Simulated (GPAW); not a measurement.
# CdSe (Cadmoselite) (P6_3mc) in GPAW: equation of state with PBE

Aim: the equation of state of CdSe (Cadmoselite) with PBE.

Program: GPAW 26.7.0. These are calculated values, not measurements. Logs are shortened: lines on timing, memory, paths and dates and some standing lists are left out, and cuts for length are marked. The log counts tension as positive stress, the text compression.

### 1 The structure

The structure is hexagonal, space group P6_3mc (No. 186). Conventional cell: a = 4.300 Å, b = 4.300 Å, c = 7.020 Å, α = 90.00°, β = 90.00°, γ = 120.00°. Cd (site symmetry 3m) is surrounded by 4 Se at 2.61 to 2.70 Å. Se (site symmetry 3m) has 4 Cd at 2.61 to 2.70 Å as nearest neighbours.

### 2 Equation of state, PBE

run.py reads:

```python
from ase.eos import EquationOfState
from ase.io import Trajectory, read
from ase.units import GPa
from gpaw import GPAW

atoms = read('CdSe.cif')

traj = Trajectory('eos.traj', 'w')
volumes, energies = [], []
for x in [0.94, 0.96, 0.98, 1.0, 1.02, 1.04, 1.06]:
    a = atoms.copy()
    a.set_cell(atoms.cell * x**(1 / 3), scale_atoms=True)
    calc = GPAW(mode='lcao',
                h=0.18,
                basis='szp(dzp)',
                xc='PBE',
                kpts={'size': (5, 5, 3), 'gamma': True},
                occupations={'name': 'fermi-dirac', 'width': 0.05},
                convergence={'density': 1e-05, 'energy': 1e-05},
                maxiter=150,
                txt=f'eos-{x:.2f}.txt')
    a.calc = calc
    energies.append(a.get_potential_energy(force_consistent=True))
    volumes.append(a.get_volume())
    calc.write(f'eos-{x:.2f}.gpw')
    traj.write(a)
    print(f'{x:.2f} {volumes[-1]:10.4f} A^3 {energies[-1]:14.6f} eV', flush=True)

v0, e0, B = EquationOfState(volumes, energies, eos='birchmurnaghan').fit()
print(f'V0 = {v0:.4f} A^3, E0 = {e0:.6f} eV, B0 = {B / GPa:.2f} GPa')
```

CdSe.cif reads:

```cif
data_CdSe
_cell_length_a 4.30000000
_cell_length_b 4.30000000
_cell_length_c 7.02000000
_cell_angle_alpha 90.00000000
_cell_angle_beta 90.00000000
_cell_angle_gamma 120.00000000
_space_group_name_H-M_alt 'P6_3mc'
_space_group_name_Hall 'P 6c -2c'
_space_group_IT_number 186
loop_
_space_group_symop_operation_xyz
'x,y,z'
'x-y,x,z+1/2'
'-y,x-y,z'
'-x,-y,z+1/2'
'-x+y,-x,z'
'y,-x+y,z+1/2'
'y,x,z+1/2'
'x,x-y,z'
'x-y,-y,z+1/2'
'-y,-x,z'
'-x,-x+y,z+1/2'
'-x+y,y,z'
loop_
_atom_site_label
_atom_site_type_symbol
_atom_site_symmetry_multiplicity
_atom_site_Wyckoff_symbol
_atom_site_fract_x
_atom_site_fract_y
_atom_site_fract_z
_atom_site_occupancy
Cd1 Cd 2 b 0.6666666667 0.3333333333 0.5000000000 1
Se1 Se 2 b 0.6666666667 0.3333333333 0.8850000000 1
```

Potentials or basis: GPAW PAW data sets (gpaw-data 1.2.1), lcao:szp(dzp).

The run is started by

```sh
$ OMP_NUM_THREADS=1 python run.py
```

What it wrote:

```text
__  _  _
 | _ |_)|_||  |
 |__||  | ||/\| - 26.7.0

Input parameters:
  mode=LCAO(),
  basis={'default': 'szp(dzp)'},
  convergence={'density': 1e-05, 'energy': 1e-05},
  h=0.18,
  kpts=MonkhorstPack(size=(5, 5, 3), gamma=True),
  maxiter=150,
  occupations=Occupations(name='fermi-dirac', width=0.05),
  xc=XC(name='PBE')

            Se

            Cd
        Se

        Cd

Atoms  # Å, Bohr magnetons
|   | symbol |        x |        y |        z |    initial magnetic moments |
|---|--------|----------|----------|----------|-----------------------------|
| 0 |     Cd | 2.106110 | 1.215963 | 3.438347 | ( 0.0000,  0.0000,  0.0000) |
| 1 |     Cd | 0.000000 | 2.431927 | 0.000000 | ( 0.0000,  0.0000,  0.0000) |
| 2 |     Se | 2.106110 | 1.215963 | 6.085875 | ( 0.0000,  0.0000,  0.0000) |
| 3 |     Se | 0.000000 | 2.431927 | 2.647527 | ( 0.0000,  0.0000,  0.0000) |

Unit cell  # Å
| periodic |         x |        y |        z |  lengths |     angles |
|----------|-----------|----------|----------|----------|------------|
|      yes |  4.212220 | 0.000000 | 0.000000 | 4.212220 |  90.000000 |
|      yes | -2.106110 | 3.647890 | 0.000000 | 4.212220 |  90.000000 |
|      yes |  0.000000 | 0.000000 | 6.876694 | 6.876694 | 120.000000 |

Number of symmetries: 6
Symmetry operations  # r_c * U_cc + t_c -> r_c
|   | kind |            matrix            |
|---|------|------------------------------|
| 0 |  σ   |  1, 1, 0,  0,-1, 0,  0, 0, 1 |
| 1 |  E   |  1, 0, 0,  0, 1, 0,  0, 0, 1 |
| 2 |  C3  |  0, 1, 0, -1,-1, 0,  0, 0, 1 |
| 3 |  σ   |  0,-1, 0, -1, 0, 0,  0, 0, 1 |
| 4 |  σ   | -1, 0, 0,  1, 1, 0,  0, 0, 1 |
| 5 |  C3  | -1,-1, 0,  1, 0, 0,  0, 0, 1 |

BZ-sampling:
  Number of BZ points: 75
  Number of IBZ points: 12

  Monkhorst-Pack size: [5, 5, 3]
  Monkhorst-Pack shift: [0, 0, 0]

K-points  # in reciprocal-cell coordinates
|     |                                coordinates |     weight |
|-----|--------------------------------------------|------------|
|   0 | (  0.00000000,   0.00000000,   0.00000000) | 0.01333333 |
|   1 | (  0.00000000,   0.00000000,   0.33333333) | 0.02666667 |
|   2 | (  0.20000000,   0.00000000,  -0.33333333) | 0.08000000 |
|   3 | (  0.20000000,   0.00000000,   0.00000000) | 0.08000000 |
|   4 | (  0.20000000,   0.00000000,   0.33333333) | 0.08000000 |
|   5 | (  0.40000000,  -0.20000000,   0.00000000) | 0.08000000 |
|   6 | (  0.40000000,  -0.20000000,   0.33333333) | 0.16000000 |
|   7 | (  0.40000000,   0.00000000,  -0.33333333) | 0.08000000 |
|   8 | (  0.40000000,   0.00000000,   0.00000000) | 0.08000000 |
|   9 | (  0.40000000,   0.00000000,   0.33333333) | 0.08000000 |
| ... |                                            |            |
|  11 | (  0.40000000,   0.40000000,   0.33333333) | 0.16000000 |

basis functions: 42
Spin-components: 1 (collinear spins)
Bands:           26
Projectors:      22
Spin-degeneracy: 2
Datatype:        <class 'complex'>

Parallelization:
  kpt:    1
  domain: 1
  band:   1

Density:
  Valence electrons: 36.0
  Components: 1
  Grid points: [20 20 40]
  Charge: 0.0  # |e|

Potential:
  Grid points: [20 20 40]

species:
  Cd:
    name:    Cadmium
    Z:       48.0
    valence: 12
    core:    36
    charge:  0.0  # [|e|]
    compensation charges:
      type: gauss
      rc: 0.38  # [Å]
      lmax: 2
    cutoffs:
      filter: 2.12  # [Å]
      core: 2.62  # [Å]
    projectors
    | kind |    occ | energy [eV] | rcut [Å] |
    |------|--------|-------------|----------|
    |   5s |  2.000 |      -5.655 |    1.191 |
    |   5p |  0.000 |      -1.186 |    1.228 |
    |   4d | 10.000 |     -11.739 |    1.164 |
    |    s |        |      21.556 |    1.191 |
    |    p |        |      26.026 |    1.228 |
    |    d |        |      15.473 |    1.164 |

    LCAO basis set for Cd:
      Name: szp(dzp)
      File: <dir>
      Number of radial functions: 4
      Number of spherical harmonics: 12
        l=0, rc=8.5781 Bohr: 5s-sz confined orbital
        l=1, rc=12.6406 Bohr: 5p-sz confined orbital
        l=2, rc=4.9062 Bohr: 4d-sz confined orbital
        l=1, rc=8.5781 Bohr: p-type Gaussian polarization
      Number of RI-basis functions 0

  Se:
    name:    Selenium
    Z:       34.0
    valence: 6
    core:    28
    charge:  0.0  # [|e|]
    compensation charges:
      type: gauss
      rc: 0.27  # [Å]
      lmax: 2
    cutoffs:
      filter: 1.77  # [Å]
      core: 2.67  # [Å]
    projectors
    | kind |    occ | energy [eV] | rcut [Å] |
    |------|--------|-------------|----------|
    |   4s |  2.000 |     -17.277 |    0.847 |
    |   4p |  4.000 |      -6.512 |    1.005 |
    |    s |        |       9.935 |    0.847 |
    |    p |        |      20.699 |    1.005 |
    |    d |        |       0.000 |    0.847 |

    LCAO basis set for Se:
      Name: szp(dzp)
      File: <dir>
      Number of radial functions: 3
      Number of spherical harmonics: 9
        l=0, rc=5.7344 Bohr: 4s-sz confined orbital
        l=1, rc=7.2656 Bohr: 4p-sz confined orbital
        l=2, rc=7.2656 Bohr: d-type Gaussian polarization
      Number of RI-basis functions 0

Reference energy: -436553.300934  # eV

eigensolver:
  <gpaw.new.lcao.eigensolver.LCAOEigensolver object>
density mixing:
  MSR1-Mixer
  Pratt-step length: 0.05
  Maximum mixing coefficient: 0.75
  Old densities: 10
  SVD Regularization: 0.005
  Good broyden scale: 1.0
  Trust region scale: 1.0
  Backstep threshold: 4.0
  History deletion threshold: 6.0
  Fourier metric: weight=20.0, sigma=0.015

occupation numbers:
  Fermi-Dirac:
    width: 0.0500  # eV

FastPoissonSolver using
    Stencil: 8*3+1=25 point O(h^6) finite-difference Laplacian
    FFT axes: [np.int64(0), np.int64(1), np.int64(2)]
    FST axes: []

xc functional:
  name: PBE with 2 nearest neighbor stencil
interpolation: tri-quintic # 5. degree polynomial

            Se

            Cd
        Se

        Cd

Atoms  # Å, Bohr magnetons
|   | symbol |        x |        y |        z |    initial magnetic moments |
|---|--------|----------|----------|----------|-----------------------------|
| 0 |     Cd | 2.106110 | 1.215963 | 3.438347 | ( 0.0000,  0.0000,  0.0000) |
| 1 |     Cd | 0.000000 | 2.431927 | 0.000000 | ( 0.0000,  0.0000,  0.0000) |
| 2 |     Se | 2.106110 | 1.215963 | 6.085875 | ( 0.0000,  0.0000,  0.0000) |
| 3 |     Se | 0.000000 | 2.431927 | 2.647527 | ( 0.0000,  0.0000,  0.0000) |

Unit cell  # Å
| periodic |         x |        y |        z |  lengths |     angles |
|----------|-----------|----------|----------|----------|------------|
|      yes |  4.212220 | 0.000000 | 0.000000 | 4.212220 |  90.000000 |
|      yes | -2.106110 | 3.647890 | 0.000000 | 4.212220 |  90.000000 |
|      yes |  0.000000 | 0.000000 | 6.876694 | 6.876694 | 120.000000 |

Number of symmetries: 6
Symmetry operations  # r_c * U_cc + t_c -> r_c
|   | kind |            matrix            |
|---|------|------------------------------|
| 0 |  σ   |  1, 1, 0,  0,-1, 0,  0, 0, 1 |
| 1 |  E   |  1, 0, 0,  0, 1, 0,  0, 0, 1 |
| 2 |  C3  |  0, 1, 0, -1,-1, 0,  0, 0, 1 |
| 3 |  σ   |  0,-1, 0, -1, 0, 0,  0, 0, 1 |
| 4 |  σ   | -1, 0, 0,  1, 1, 0,  0, 0, 1 |
| 5 |  C3  | -1,-1, 0,  1, 0, 0,  0, 0, 1 |

BZ-sampling:
  Number of BZ points: 75
  Number of IBZ points: 12

  Monkhorst-Pack size: [5, 5, 3]
  Monkhorst-Pack shift: [0, 0, 0]

K-points  # in reciprocal-cell coordinates
|     |                                coordinates |     weight |
|-----|--------------------------------------------|------------|
|   0 | (  0.00000000,   0.00000000,   0.00000000) | 0.01333333 |
|   1 | (  0.00000000,   0.00000000,   0.33333333) | 0.02666667 |
|   2 | (  0.20000000,   0.00000000,  -0.33333333) | 0.08000000 |
|   3 | (  0.20000000,   0.00000000,   0.00000000) | 0.08000000 |
|   4 | (  0.20000000,   0.00000000,   0.33333333) | 0.08000000 |
|   5 | (  0.40000000,  -0.20000000,   0.00000000) | 0.08000000 |
|   6 | (  0.40000000,  -0.20000000,   0.33333333) | 0.16000000 |
|   7 | (  0.40000000,   0.00000000,  -0.33333333) | 0.08000000 |
|   8 | (  0.40000000,   0.00000000,   0.00000000) | 0.08000000 |
|   9 | (  0.40000000,   0.00000000,   0.33333333) | 0.08000000 |
| ... |                                            |            |
|  11 | (  0.40000000,   0.40000000,   0.33333333) | 0.16000000 |

basis functions: 42
Spin-components: 1 (collinear spins)
Bands:           26
Projectors:      22
Spin-degeneracy: 2
Datatype:        <class 'complex'>

Parallelization:
  kpt:    1
  domain: 1
  band:   1

Density:
  Valence electrons: 36.0
  Components: 1
  Grid points: [20 20 40]
  Charge: 0.0  # |e|

Potential:
  Grid points: [20 20 40]

species:
  Cd:
    name:    Cadmium
    Z:       48.0
    valence: 12
    core:    36
    charge:  0.0  # [|e|]
    compensation charges:
      type: gauss
      rc: 0.38  # [Å]
      lmax: 2
    cutoffs:
      filter: 2.12  # [Å]
      core: 2.62  # [Å]
    projectors
    | kind |    occ | energy [eV] | rcut [Å] |
    |------|--------|-------------|----------|
    |   5s |  2.000 |      -5.655 |    1.191 |
    |   5p |  0.000 |      -1.186 |    1.228 |
    |   4d | 10.000 |     -11.739 |    1.164 |
    |    s |        |      21.556 |    1.191 |
    |    p |        |      26.026 |    1.228 |
    |    d |        |      15.473 |    1.164 |

    LCAO basis set for Cd:
      Name: szp(dzp)
      File: <dir>
      Number of radial functions: 4
      Number of spherical harmonics: 12
        l=0, rc=8.5781 Bohr: 5s-sz confined orbital
        l=1, rc=12.6406 Bohr: 5p-sz confined orbital
        l=2, rc=4.9062 Bohr: 4d-sz confined orbital
        l=1, rc=8.5781 Bohr: p-type Gaussian polarization
      Number of RI-basis functions 0

  Se:
    name:    Selenium
    Z:       34.0
    valence: 6
    core:    28
    charge:  0.0  # [|e|]
    compensation charges:
      type: gauss
      rc: 0.27  # [Å]
      lmax: 2
    cutoffs:
      filter: 1.77  # [Å]
      core: 2.67  # [Å]
    projectors
    | kind |    occ | energy [eV] | rcut [Å] |
    |------|--------|-------------|----------|
    |   4s |  2.000 |     -17.277 |    0.847 |
    |   4p |  4.000 |      -6.512 |    1.005 |
    |    s |        |       9.935 |    0.847 |
    |    p |        |      20.699 |    1.005 |
    |    d |        |       0.000 |    0.847 |

    LCAO basis set for Se:
      Name: szp(dzp)
      File: <dir>
      Number of radial functions: 3
      Number of spherical harmonics: 9
        l=0, rc=5.7344 Bohr: 4s-sz confined orbital
        l=1, rc=7.2656 Bohr: 4p-sz confined orbital
        l=2, rc=7.2656 Bohr: d-type Gaussian polarization
      Number of RI-basis functions 0

Reference energy: -436553.300934  # eV

eigensolver:
  <gpaw.new.lcao.eigensolver.LCAOEigensolver object>
density mixing:
  MSR1-Mixer
  Pratt-step length: 0.05
  Maximum mixing coefficient: 0.75
  Old densities: 10
  SVD Regularization: 0.005
  Good broyden scale: 1.0
  Trust region scale: 1.0
  Backstep threshold: 4.0
  History deletion threshold: 6.0
  Fourier metric: weight=20.0, sigma=0.015

occupation numbers:
  Fermi-Dirac:
    width: 0.0500  # eV

FastPoissonSolver using
    Stencil: 8*3+1=25 point O(h^6) finite-difference Laplacian
    FFT axes: [np.int64(0), np.int64(1), np.int64(2)]
    FST axes: []

xc functional:
  name: PBE with 2 nearest neighbor stencil
interpolation: tri-quintic # 5. degree polynomial

convergence criteria:
- Maximum integral of absolute [dens]ity change: 1e-05 electrons / valence electron
- Maximum [total energy] change in last 3 cyles: 1e-05 eV / valence electron
- Maximum integral of absolute [eigenst]ate change: 4e-08 eV^2 / valence electron
maximum number of iterations: 150

SCF iterations
|iter     | |      energy | eigst |  dens |
|---------|-|-------------|-------|-------|
|iter:   1| |   -9.498204 |      c|       |
|iter:   2| |   -9.460461 |      c| -1.32 |
|iter:   3| |   -9.264808 |      c| -1.35 |
|iter:   4| |   -9.261159 |      c| -1.97 |
|iter:   5| |   -9.260964 |      c| -2.54 |
|iter:   6| |   -9.260951c|      c| -3.56 |
|iter:   7| |   -9.260951c|      c| -4.74 |
|iter:   8| |   -9.260951c|      c| -5.25c|

Converged in 8 steps
Energy contributions relative to reference atoms: (reference = -436553.300934)

Energy contributions:
  Kinetic:          74.099758
  Coulomb:         -64.601401
  Zero:              0.238532
  External:          0.000000
  Xc:              -18.997837
  Entropy:          -0.000007
  Spinorbit:         0.000000
  ----------------------------
  Free energy:      -9.260954
  Extrapolated:     -9.260951

dipole moment: (-0.000001, 0.000000, -17.627077)  # |e|*Ang

Fermi level: 4.808
Eigenvalues  # (at kpt = [0.000, 0.000, 0.000])
| band index |      eig [eV] | occ [0-2] |
|------------|---------------|-----------|
|          0 |        -8.675 |     2.000 |
|        ... |               |           |
|         10 |        -3.061 |     2.000 |
|         11 |        -2.747 |     2.000 |
|         12 |        -0.288 |     2.000 |
|         13 |         3.529 |     2.000 |
|         14 |         3.530 |     2.000 |
|         15 |         4.317 |     2.000 |
[... 8 lines left out ...]
|         24 |        12.134 |     0.000 |
|         25 |        12.700 |     0.000 |

Gap: 0.878 eV
Transition (v -> c):
  (s=0, k=0, n=17, [0.00, 0.00, 0.00]) -> (s=0, k=0, n=18, [0.00, 0.00, 0.00])
No difference between direct/indirect transitions
# Writing to eos-0.94.gpw (mode='')
```

It took 5.4 min on 1 thread of Intel Xeon Platinum 8259CL at 2.50GHz (Skylake/Cascade Lake), shared host; peak memory 0.28 GiB.

These settings aren't checked as converged: the numbers below hold their error.

Results:

- Equilibrium volume: 29.73 Å³/atom (rough: see the caveat)
- Bulk modulus at fixed shape and positions: 47 GPa (rough)

Caveat: the minimum lies near or beyond the end of the volumes run; the cell was scaled at fixed shape and fractional positions, which overstates the stiffness of a crystal with free parameters, most of all of layers and chains; the basis of atomic orbitals isn't converged, which shifts pressures, moduli and gaps.
